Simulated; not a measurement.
Crystal: ThSO.

```xyz
6
Lattice="3.9630 0.0000 0.0000 0.0000 3.9630 0.0000 0.0000 0.0000 6.7460" Properties=species:S:1:pos:R:3 pbc="T T T"
Th    1.9815    0.0000    5.3968
Th    0.0000    1.9815    1.3492
S     1.9815    0.0000    2.3813
S     0.0000    1.9815    4.3647
O     1.9815    1.9815    0.0000
O     0.0000    0.0000    0.0000
```

- Program: an electronic-structure code
- Task: relaxation of cell and atoms
- Functional: PBE
- Dispersion: D4
- Potentials or basis: NC with PseudoDojo standard (PBE files)
- Cutoff: 1240 eV (not typed: the program's choice for these potentials)
- k mesh: 7 × 7 × 4
- Occupations: fixed
- Spin: no spin polarisation

At the start: volume 17.66 Å³/atom.

**Question.** Where does the relaxation end?

**Answer.** It ends after 5 steps and the volume is 17.47 Å³/atom (-1.1 %); space group P4/nmm (No. 129, to 0.05 Å).

The path:
```
step  energy change (eV)  largest force (eV/Å)  volume (Å³)
   1              0.0000                0.5356       105.95
   2             -0.0385                0.0858       105.07
   3             -0.0394                0.0840       104.70
   4             -0.0401                0.0083       104.79
   5             -0.0399                0.0083       104.79
```

Final structure:
```
CELL_PARAMETERS angstrom
3.94883 0.00000 0.00000
0.00000 3.94883 0.00000
0.00000 0.00000 6.72027
ATOMIC_POSITIONS crystal
Th 0.50000 0.00000 0.79884
Th 0.00000 0.50000 0.20116
S 0.50000 0.00000 0.36261
S 0.00000 0.50000 0.63739
O 0.50000 0.50000 0.00000
O 0.00000 0.00000 0.00000
```

Caveat: the plane-wave basis is chosen anew once the cell has moved, so the energies of steps on either side of that aren't comparable.

Timing: the PBE+D4 cell relaxation behind this (6 atoms in its input) needed 2.3 min of wall time on 2 threads of Intel Xeon Platinum 8375C (Ice Lake), with a peak memory of 0.91 GiB. Launch command: `dft run input.yaml --threads 2 --pin off --max-ram 5120MiB --backend cpu --events-out ev --progress --plain --runs-dir out`. The host was shared, so the time is rough. The program was a development build.
